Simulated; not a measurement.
Crystal: LaS.

```xyz
2
Lattice="0.0000 2.9270 2.9270 2.9270 0.0000 2.9270 2.9270 2.9270 0.0000" Properties=species:S:1:pos:R:3 pbc="T T T"
La    0.0000    0.0000    0.0000
S     2.9270    2.9270    2.9270
```

Base run:

| Quantity | Value |
| --- | --- |
| Program | unnamed code |
| Functional | BLYP |
| Potentials or basis | built-in PAW |
| Cutoff | 420 eV (not typed: the program's choice for these potentials) |
| k mesh | 8 × 8 × 8 |
| Occupations | fermi-dirac, width 0.05 eV |
| Spin | no spin polarisation |

Its results: band gap on the k mesh none (metal or under the smearing width); pressure 5.8 GPa.

**Question.** The run is repeated on the same cell with these changes: functional from BLYP to PBEsol. What comes out?

**Answer.** Band gap on the k mesh none (metal or under the smearing width); pressure -2.1 GPa.

PBEsol binds more tightly than BLYP, so the same cell stands under less pressure.

Caveats: spin-orbit coupling is left out, which moves the levels of the heavy elements; the PAW data sets come from PBE, with cores solved anew for the run's functional, which leaves a small shift of forces and pressure.

Wall-clock times with 2 atoms in the input: BLYP band structure, 1.8 s; PBEsol band structure, 1.9 s. They ran on 2 threads of Arm Neoverse V1. This isn't a like-for-like benchmark. The hosts were shared with other jobs. The program was a development build.
